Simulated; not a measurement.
# Te2W (P6_3/mmc): relaxation of cell and atoms with PBE

Aim: the relaxation of cell and atoms of Te2W with PBE.

Everything below comes from runs of the program. Logs are shortened: lines on timing, memory, paths and dates and some standing lists are left out, and cuts for length are marked.

**1. Starting point**

The structure is hexagonal, space group P6_3/mmc (No. 194). The conventional cell has a = 3.562 Å, b = 3.562 Å, c = 14.847 Å, α = 90.00°, β = 90.00°, γ = 120.00°. W (site symmetry -6m2) is surrounded by 6 Te at 2.73 Å. Around Te (site symmetry 3m) lie 3 W at 2.73 Å.

Measurements of this composition are mostly on another form, of space group No. 31.

**2. Relaxation of cell and atoms, PBE**

Input file input.yaml:

```yaml
crystal:
  lattice:
    - [3.5615466478, 0.0, 0.0]
    - [-1.7807733239, 3.0843898738, 0.0]
    - [0.0, 0.0, 14.8472257]
  atoms:
    - { symbol: W, position: [0.6666666667, 0.3333333333, 0.75] }
    - { symbol: W, position: [0.3333333333, 0.6666666667, 0.25] }
    - { symbol: Te, position: [0.3333333333, 0.6666666667, 0.6291849] }
    - { symbol: Te, position: [0.6666666667, 0.3333333333, 0.3708151] }
    - { symbol: Te, position: [0.6666666667, 0.3333333333, 0.1291849] }
    - { symbol: Te, position: [0.3333333333, 0.6666666667, 0.8708151] }
hamiltonian:
  xc: pbe
  pseudopotentials: { kind: paw }
kpoints:
  mp_grid: { grid: [9, 9, 2] }
scf:
  occupations: { method: fermi_dirac, width: 0.05 }
output:
  forces: true
  stress: true
  eigenvalues: true
relax:
  f_tol: 0.01
  max_steps: 40
  cell: { stress_tol: 0.05 }
```

Potentials or basis: built-in PAW.

Started as:

```bash
> dft run input.yaml --threads 2 --pin off --max-ram 5632MiB --backend cpu --events-out ev --progress --plain --runs-dir out
```

Standard output:

```text
Warning: RAYON_NUM_THREADS=2 ignored (pool sized by the plan → 2); use --threads N
Engine: dft, x86_64-unknown-linux-gnu
Pseudopotentials: kind: paw
Pseudopotential: W, paw, valence charge 14, recommended cutoff 420 eV (normal), W.paw
Pseudopotential: Te, paw, valence charge 16, recommended cutoff 420 eV (normal), Te.paw
Functional definition: PBE
  parameter kappa = 0.804
  parameter beta = 0.06672455060314922
  exchange = pbe_x(kappa = kappa, mu = beta*pi^2/3)
  correlation = pbe_c(beta = beta)
Crystal: 6 atoms, lattice volume = 163.100 Å³
Basis set: ecut = 420 eV, 3163 PW (Γ), exchange–correlation on 48×48×200 points (8 copies of the dense FFT grid, shifted against one another)
Bands: 56, of which v1, the nominal top of the filled ones, is band 46 counted from 1 (45 counted from 0)
Symmetry: 24 space group operations
Space group: P63/mmc (ITA 194), of the structure as read, at distance tolerance 5.5e-5 Å
k-points: 24 of 162
Non-local potential: W, projectors of the file, l = 0: 3, l = 1: 2, l = 2: 2, l = 3: 1
Non-local potential: Te, projectors of the file, l = 0: 2, l = 1: 2, l = 2: 2, l = 3: 2
PAW form: soft (Blöchl's): semilocal exchange-correlation on the pseudo side does not see the compensation charge
PAW one-centre angular grid: W, 590 points (default); XC on 64 Gauss nodes
PAW one-centre angular grid: Te, 590 points (default); XC on 64 Gauss nodes
Initial density: superposition of atomic densities (neutral atoms: chi_scale 0, normalization atom), corrected by the library's trained network
Initial wavefunctions: pseudopotential atomic-orbital guess
Functional: x = pbe(κ = 0.804, μ = 0.2195149727645171), c = pbe(β = 0.06672455060314922)
SCF iter   1: F=—  HF=-48689.864648 eV  |F-HF|=—  |Δ(HF+E_count)|=         —  Δρ=3.99e-3  dr2=1.26e-2  ethr=1.77e-3  ⟨swp⟩=7.5  Hψ=5964  notcnv=0
preconditioner: auto → Resta (q_TF=auto, 2.480 Å⁻¹)  ε∞=6.2  [insulator: Δε(μ)=0.956 eV  Ē_g=7.619 eV  σ=0.050 eV  W_gap=1.00  n_scr=52 (ndim 8)  ℏωp=17.4 eV  f_vac=0.079  D(μ)=0.00/eV (n_scr^D=0)  ε∞_Penn≈6.2]
SCF iter   2: F=—  HF=-48689.871904 eV  |F-HF|=—  |Δ(HF+E_count)|=   7.26e-3  Δρ=2.29e-3  dr2=3.56e-3  ethr=1.37e-5  ⟨swp⟩=2.0  Hψ=1968  notcnv=0  defer=12
SCF iter   3: F=—  HF=-48689.875942 eV  |F-HF|=—  |Δ(HF+E_count)|=   4.04e-3  Δρ=6.85e-4  dr2=1.74e-3  ethr=3.87e-6  ⟨swp⟩=2.0  Hψ=1731  notcnv=0  defer=12
SCF iter   4: F=—  HF=-48689.875938 eV  |F-HF|=—  |Δ(HF+E_count)|=   4.42e-6  Δρ=1.43e-4  dr2=5.31e-5  ethr=1.90e-6  ⟨swp⟩=2.0  Hψ=1595  notcnv=0  defer=12
SCF iter   5: F=—  HF=-48689.875911 eV  |F-HF|=—  |Δ(HF+E_count)|=   2.68e-5  Δρ=5.48e-5  dr2=8.32e-6  ethr=5.77e-8  ⟨swp⟩=2.0  Hψ=1648  notcnv=0  defer=12
SCF iter   6: F=—  HF=-48689.875921 eV  |F-HF|=—  |Δ(HF+E_count)|=   1.06e-5  Δρ=1.87e-5  dr2=1.28e-6  ethr=9.04e-9  ⟨swp⟩=2.0  Hψ=1714  notcnv=0  defer=12
SCF iter   7: F=—  HF=-48689.875922 eV  |F-HF|=—  |Δ(HF+E_count)|=   5.48e-7  Δρ=7.43e-6  dr2=2.40e-7  ethr=1.39e-9  ⟨swp⟩=2.0  Hψ=1638  notcnv=0  defer=12
SCF iter   8: F=-48689.875922 eV  HF=-48689.875922 eV  |F-HF|=3.42e-10  |Δ(HF+E_count)|=   1.70e-8  Δρ=1.50e-6  dr2=4.98e-9  ethr=1.09e-10  ⟨swp⟩=10.5  Hψ=5474  notcnv=0
SCF 1 converged in 8 iterations: F = -48689.875922 eV  dr2 = 4.98e-9
relax step   1: F+E_penalty+E_count = -48689.87592203 eV  Δ(F+E_penalty+E_count) = +0.000e0 eV  max|allowed force component| = 2.724e-1 eV/Å  Δτ_max = 0.0000 Å  P = +1.224 GPa  Ω = 163.100 Å³  (8 SCF iters, dr2 threshold 1.00e-7 eV, accepted)
[... 84 lines left out ...]
preconditioner: auto → Resta (q_TF=auto, 2.465 Å⁻¹)  ε∞=6.1  [insulator: Δε(μ)=1.009 eV  Ē_g=7.549 eV  σ=0.050 eV  W_gap=1.00  n_scr=54 (ndim 8)  ℏωp=17.1 eV  f_vac=0.123  D(μ)=0.00/eV (n_scr^D=0)  ε∞_Penn≈6.1]
SCF iter   2: F=—  HF=-48689.890460 eV  |F-HF|=—  |Δ(HF+E_count)|=   1.71e-3  Δρ=1.31e-4  dr2=9.50e-7  ethr=3.93e-9  ⟨swp⟩=2.2  Hψ=1781  notcnv=0
SCF iter   3: F=—  HF=-48689.891034 eV  |F-HF|=—  |Δ(HF+E_count)|=   5.73e-4  Δρ=2.10e-5  dr2=4.42e-7  ethr=1.03e-9  ⟨swp⟩=2.5  Hψ=2081  notcnv=0
SCF iter   4: F=—  HF=-48689.891045 eV  |F-HF|=—  |Δ(HF+E_count)|=   1.09e-5  Δρ=5.38e-6  dr2=1.23e-8  ethr=4.80e-10  ⟨swp⟩=2.0  Hψ=1616  notcnv=0
SCF iter   5: F=—  HF=-48689.891046 eV  |F-HF|=—  |Δ(HF+E_count)|=   8.51e-7  Δρ=7.14e-7  dr2=3.40e-9  ethr=1.33e-11  ⟨swp⟩=2.1  Hψ=1777  notcnv=0
SCF iter   6: F=—  HF=-48689.891046 eV  |F-HF|=—  |Δ(HF+E_count)|=   1.41e-9  Δρ=2.54e-7  dr2=3.66e-10  ethr=3.70e-12  ⟨swp⟩=2.0  Hψ=1753  notcnv=0
SCF iter   7: F=-48689.891046 eV  HF=-48689.891046 eV  |F-HF|=1.02e-10  |Δ(HF+E_count)|=  2.33e-10  Δρ=9.92e-8  dr2=2.30e-11  ethr=1.00e-12  ⟨swp⟩=6.0  Hψ=4803  notcnv=0
SCF 8 converged in 7 iterations: F = -48689.891046 eV  dr2 = 2.30e-11
relax step   8: F+E_penalty+E_count = -48689.89104550 eV  Δ(F+E_penalty+E_count) = -1.216e-3 eV  max|allowed force component| = 1.868e-4 eV/Å  Δτ_max = 0.0000 Å  P = -0.001 GPa  Ω = 169.207 Å³  stress off target by 2.60e-3 GPa  SCF on the basis re-selected at this cell (its energy is not comparable with the rows above)  (7 SCF iters)
basis re-selected at this cell: Δ(F+E_penalty+E_count) = -1.216e-3 eV, ΔP = -0.003 GPa vs the last step (what re-selecting the basis moved, of the pressure what is left beyond the Pulay correction that the steps carried, after the strain that the cell walked since its last selection, with what the two solves' SCF thresholds leave and, on support functions, any second-order correction that the steps lacked; it is no measure of the basis error at this ecutwfc). The dense FFT grid was sized anew with the basis: this SCF ran on 24×24×108 points, the steps before it on 24×24×100, so part of this shift can come from that change (see relax.cell in the input reference). This SCF's stress stands 2.60e-3 GPa from its target on what of the cell is left free (relax.cell.stress_tol is 5.00e-2 GPa) and its largest allowed force component is 1.87e-4 eV/Å (relax.f_tol is 1.00e-2 eV/Å): within both
SCF converged after 7 iterations
Free energy (F): -48689.891046 eV
Harris-Foulkes:  -48689.891046 eV  (|F-HF|=1.02e-10)
Internal energy: -48689.891042 eV  (E = F + TS)
E sigma→0 (E₀):  -48689.891044 eV
Entropy (-TS):   -0.000004 eV (-0.001 meV/atom)
Fermi energy:    11.376315 eV
--- Per-component energies (eV) ---
  E_band       = -1383.030526
  E_kinetic    = 1623.356448
  E_local      = -8934.597026  (includes V_loc(G=0)·N_el)
  E_nonlocal   = -1236.709342
  E_hartree    = 4916.039155
  E_xc         = -1030.358966
  E_vxc        = -893.453528  (∫ρ·V_xc dr)
  E_paw        = -35776.844069  (= ΣΔE_a)
  E_vpaw       = -1773.704928  (= ΣTr[D̂ρ^β])
  E_aug_tail   = -0.000830  (compensation charges beyond the density's cutoff)
  E_ewald      = -8250.776412
  E_smearing   = -0.000004  (= −TS)
  E_closure    = 0.000000  (closes the sum)
  Σ components = -48689.891046   (vs F -48689.891046, Δ=0.00e0)
--- Forces (eV/Å), atoms counted from 1 ---
  atom   1  W      0.00000000     0.00000000     0.00000000
  atom   2  W      0.00000000    -0.00000000     0.00000000
  atom   3  Te     0.00000000    -0.00000000    -0.00018677
  atom   4  Te     0.00000000     0.00000000     0.00018677
  atom   5  Te    -0.00000000     0.00000000    -0.00018677
  atom   6  Te    -0.00000000    -0.00000000     0.00018677
  max |Σ_I F_I| component: 3.47e-18 eV/Å
--- Stress (GPa, compression-positive) ---
       -0.002605       0.000000       0.000000
        0.000000      -0.002605       0.000000
        0.000000       0.000000       0.001162
  P = ⅓ Tr σ = -0.0013 GPa (-0.013 kbar)
--- Band table (eV; the first three rows and the last of 24) ---
  k-point 0: bands = ["-63.0457", "-63.0457", "-27.2921", "-27.2921", "-27.2785", "-27.2785", "-27.2785", "-27.2785", "-25.7738", "-25.7738", "-25.7738", "-25.7738", "-25.7633", "-25.7633", "-25.7633", "-25.7633", "-25.7140", "-25.7140", "-25.7139", "-25.7139", "-25.7036", "-25.7033", "-25.7024", "-25.7024", "-25.7023", "-25.7023", "-25.6949", "-25.6946", "-2.1718", "-2.0978", "-1.0493", "-0.9114", "5.0142", "5.5394", "8.2214", "9.0280", "9.0280", "9.0320", "9.0320", "9.6515", "9.9286", "9.9286", "9.9385", "9.9385", "10.0590", "10.6815", "13.8548", "13.8548", "13.8865", "13.8865", "14.0992", "14.0992", "14.1705", "14.1705", "15.3054", "16.3734"]
  k-point 1: bands = ["-63.0457", "-63.0457", "-27.2921", "-27.2921", "-27.2785", "-27.2785", "-27.2785", "-27.2785", "-25.7738", "-25.7738", "-25.7738", "-25.7738", "-25.7633", "-25.7633", "-25.7633", "-25.7633", "-25.7139", "-25.7139", "-25.7139", "-25.7139", "-25.7035", "-25.7035", "-25.7024", "-25.7024", "-25.7024", "-25.7024", "-25.6947", "-25.6947", "-2.1367", "-2.1367", "-0.9789", "-0.9789", "5.2496", "5.2496", "8.8113", "8.8113", "9.0300", "9.0300", "9.0300", "9.0300", "9.9335", "9.9335", "9.9335", "9.9335", "10.5161", "10.5161", "13.8683", "13.8683", "13.8683", "13.8683", "14.1371", "14.1371", "14.1371", "14.1371", "15.8479", "15.8479"]
  k-point 2: bands = ["-63.0453", "-63.0453", "-27.2940", "-27.2940", "-27.2881", "-27.2881", "-27.2815", "-27.2815", "-25.7717", "-25.7717", "-25.7717", "-25.7716", "-25.7644", "-25.7644", "-25.7620", "-25.7620", "-25.7142", "-25.7141", "-25.7121", "-25.7120", "-25.7058", "-25.7057", "-25.7014", "-25.7013", "-25.7004", "-25.7001", "-25.6937", "-25.6935", "-1.9963", "-1.9226", "-0.9330", "-0.8001", "5.2172", "5.7402", "8.1102", "8.5669", "8.5773", "9.0515", "9.1687", "9.1761", "9.6815", "9.6951", "9.8163", "10.0845", "10.2066", "10.5687", "13.2259", "13.3538", "13.4038", "13.4583", "13.7604", "13.8514", "14.0325", "14.1011", "15.9335", "17.0908"]
  k-point 23: bands = ["-63.0423", "-63.0423", "-27.3450", "-27.3450", "-27.3331", "-27.3331", "-27.3106", "-27.3106", "-25.7639", "-25.7639", "-25.7627", "-25.7627", "-25.7608", "-25.7608", "-25.7505", "-25.7505", "-25.7197", "-25.7197", "-25.7191", "-25.7191", "-25.6925", "-25.6925", "-25.6876", "-25.6876", "-25.6871", "-25.6871", "-25.6839", "-25.6839", "0.2719", "0.2719", "0.5213", "0.5213", "5.8759", "5.8759", "6.1490", "6.1490", "6.8076", "6.8076", "7.5044", "7.5044", "7.8004", "7.8004", "8.9348", "8.9348", "10.8382", "10.8382", "11.9063", "11.9063", "12.8876", "12.8876", "13.6288", "13.6288", "14.7243", "14.7243", "15.6915", "15.6915"]
--- Relaxed structure (7 steps of the walk, 6 accepted, 1 SCFs on fresh bases) ---
  F+E_penalty+E_count = -48689.89104550 eV   max|allowed force component| = 1.868e-4 eV/Å   (the final SCF, on the basis selected at the relaxed cell)
  cell:  # Å, volume = 169.2066 Å³
    - [3.559386391981319, 0.0, 0.0]
    - [-1.7796931959906594, 3.082519037340458, 0.0]
    - [0.0, 0.0, 15.421850301514821]
  atoms:
    - { symbol: W, position: [0.6666666666666666, 0.3333333333333333, 0.75] }
    - { symbol: W, position: [0.3333333333333333, 0.6666666666666666, 0.25] }
    - { symbol: Te, position: [0.3333333333333333, 0.6666666666666666, 0.6323680786813394] }
    - { symbol: Te, position: [0.6666666666666666, 0.3333333333333333, 0.36763192131866046] }
    - { symbol: Te, position: [0.6666666666666666, 0.3333333333333333, 0.13236807868133943] }
    - { symbol: Te, position: [0.3333333333333333, 0.6666666666666666, 0.8676319213186605] }
```

Run time: 73 s. Hardware: 2 threads of Intel Xeon at 2.70GHz, shared host; peak memory 0.58 GiB.

Results:

| Property | Result |
| --- | --- |
| Free energy | -48689.8910 eV |
| Relaxed volume | 28.20 Å³/atom |
| Relaxed cell | a = 3.559 Å, b = 3.559 Å, c = 15.422 Å, α = 90.00°, β = 90.00°, γ = 120.00° |
| Space group after relaxing (to 0.05 Å) | P6_3/mmc (No. 194) |
| Energy gained by relaxing | 2.5 meV/atom |
| Ionic steps | 7 |
| Pressure after relaxing | 0.0 GPa |
| Band gap on the k mesh | 1.01 eV, direct |

Step by step:
| step | energy change (eV) | largest force (eV/Å) | volume (Å³) |
| --- | --- | --- | --- |
| 1 | 0.0000 | 0.2724 | 163.10 |
| 2 | -0.0118 | 0.0207 | 164.53 |
| 3 | -0.0130 | 0.0131 | 165.38 |
| 4 | -0.0140 | 0.0104 | 168.06 |
| 5 | -0.0140 | 0.0005 | 168.71 |
| 6 | -0.0139 | 0.0003 | 169.21 |
| 7 | -0.0151 | 0.0002 | 169.21 |

Final structure:
```cif
data_structure
_symmetry_space_group_name_H-M 'P 1'
_symmetry_Int_Tables_number 1
_cell_length_a 3.5594
_cell_length_b 3.5594
_cell_length_c 15.4219
_cell_angle_alpha 90.000
_cell_angle_beta 90.000
_cell_angle_gamma 120.000
_cell_volume 169.21
loop_
_atom_site_label
_atom_site_type_symbol
_atom_site_fract_x
_atom_site_fract_y
_atom_site_fract_z
_atom_site_occupancy
W1 W 0.66667 0.33333 0.75000 1
W2 W 0.33333 0.66667 0.25000 1
Te1 Te 0.33333 0.66667 0.63237 1
Te2 Te 0.66667 0.33333 0.36763 1
Te3 Te 0.66667 0.33333 0.13237 1
Te4 Te 0.33333 0.66667 0.86763 1
```

Levels at points of the mesh, in eV from the valence-band top:
```csv
k point,band 42,band 43,band 44,band 45,band 46,band 47,band 48,band 49,band 50,band 51
"(0.00, 0.00, 0.00)",-0.97,-0.96,-0.96,-0.84,-0.22,2.96,2.96,2.99,2.99,3.20
"(0.00, 0.00, -0.50)",-0.96,-0.96,-0.96,-0.38,-0.38,2.97,2.97,2.97,2.97,3.24
```

Caveat: odd divisions of the mesh miss points on the zone boundary, where band edges often lie, so the gap on the mesh can be too wide; the plane-wave basis is chosen anew once the cell has moved, so the energies of steps on either side of that aren't comparable; spin-orbit coupling is left out, which moves the levels of the heavy elements; this functional lacks dispersion, which binds the layers, so the pressure and a relaxed spacing across them are unreliable. A k mesh can miss the band edges.
